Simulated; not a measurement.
## SiO2: zone-centre modes under pressure

SiO2, I-42d, a = 5.030 Å, c = 7.376 Å. This isn't the usual stable structure of the compound. The program: PBE, PAW, 420 eV, Γ-centred 6×6×6 mesh on 6 atoms, fixed occupations; no spin polarisation. Cell and atoms are relaxed at each pressure with the symmetry kept; optical modes at Γ by linear response, in cm⁻¹, matched by rank (the highest 3 distinct ones), without the LO field.

| P (GPa) | V (Å³/atom) | ω1 | ω2 | ω3 |
| --- | --- | --- | --- | --- |
| 0 | 15.550 | 1034.5 | 1043.4 | 1093.2 |
| 2 | 14.407 | 1026.8 | 1040.0 | 1069.9 |
| 6 | 12.777 | ? | ? | ? |

**Question.** Get each mode's Grüneisen parameter γ = −d ln ω/d ln V from the other rows and predict the missing frequencies.

**Answer.** ln(V/V0) = 0.0000, -0.0763, -0.1964; a line through ln(ω/ω0) of the 2 known rows gives ω1: γ = -0.098, predicted 1014.8, computed 1016.8; ω2: γ = -0.043, predicted 1034.7, computed 1032.2; ω3: γ = -0.282, predicted 1034.2, computed 1038.4. The worst miss is 0.4 %, or 22 % of the shift under pressure, so a constant γ serves at that level.

The mesh isn't the same in all rows (6×6×6, 8×8×8).

Timing: 3 timed runs behind this (PBE phonon) took 80 s to 3.7 min of wall time each, on 2 threads of AMD EPYC 7B13 (Zen 3) or Arm Neoverse V2. Launch command: `dft run input.yaml --threads 2 --pin off --max-ram 7168MiB --backend cpu --events-out ev --progress --plain --runs-dir out`. The hosts were shared, so the times are rough. The program was a development build.
